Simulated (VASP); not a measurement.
Input of a VASP 6.6.1 run:

INCAR

```
PREC     = Accurate       # precision mode
ENCUT    = 520            # plane-wave cutoff, eV
EDIFF    = 1E-7           # SCF threshold, eV
ISMEAR   = -1             # smearing method
SIGMA    = 0.15           # smearing width, eV
LREAL    = False          # projectors in reciprocal space
LASPH    = True           # aspherical terms in the spheres
NELM     = 80             # most SCF steps
ALGO     = Fast           # electronic algorithm
ISIF     = 2              # what is computed and relaxed
LWAVE    = False          # write WAVECAR
LCHARG   = False          # write CHGCAR
GGA      = PS             # functional
NBANDS   = 33             # bands
```

The input KPOINTS:

```
regular mesh
0
Gamma
  5 5 5
```

File POSCAR:

```
Ca3PbO
1.0
    4.8470000000      0.0000000000      0.0000000000
    0.0000000000      4.8470000000      0.0000000000
    0.0000000000      0.0000000000      4.8470000000
Ca Pb O
3 1 1
Direct
    0.0000000000      0.5000000000      0.5000000000
    0.5000000000      0.0000000000      0.5000000000
    0.5000000000      0.5000000000      0.0000000000
    0.0000000000      0.0000000000      0.0000000000
    0.5000000000      0.5000000000      0.5000000000
```

Potentials or basis: VASP PAW PBE potentials, release 64 (Ca_sv, Pb_d, O).

Launch:

```sh
$ cat potpaw_PBE.64/Ca_sv/POTCAR potpaw_PBE.64/Pb_d/POTCAR potpaw_PBE.64/O/POTCAR > POTCAR
$ mpirun -np 1 vasp_std > vasp.out
```

**Question.** What does it give for the band gap on the k mesh?

**Answer.** None (metal or under the smearing width).

**Question.** What does it give for the pressure?

**Answer.** -1.5 GPa.

Caveat: the PAW data sets were made with another functional, which shifts forces and pressure a little. The run has no spin-orbit coupling, so splittings on Pb are missing.

Time and hardware: the PBEsol single point behind this (5 atoms in its input) took 82 s of wall time on one MPI rank of Intel Xeon Platinum 8488C (Sapphire Rapids). The host was shared with other jobs.
